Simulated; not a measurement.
Sc, hcp: geometry optimisation

All numbers below come from DFT, revPBE, plane waves (420 eV) with PAW, scalar-relativistic. (PAW data from PBE, frozen cores regenerated.)

k-point mesh 11×11×6, Fermi-Dirac smearing 0.1 eV, no spin polarisation. Cell and atoms relax.

Starting structure:

```xyz
2
Lattice="3.3090 0.0000 0.0000 -1.6545 2.8657 0.0000 0.0000 0.0000 5.2733" Properties=species:S:1:pos:R:3 pbc="T T T"
Sc    0.0000    1.9105    1.3183
Sc    1.6545    0.9552    3.9550
```

Problem. The pressure at the start is 1.0 GPa. By how much does the volume change?

Solution. From 25.00 to 25.44 Å³ per atom, 1.7 %. The final cell has a = 3.347 Å, c = 5.244 Å (c/a = 1.567).

Problem. How much energy does the relaxation gain?

Solution. 2.4 meV per atom.

A run of the revPBE relaxation behind this (2 atoms in its input) took 5.7 s of wall time on 4 threads (processor not recorded). The program was a development build.
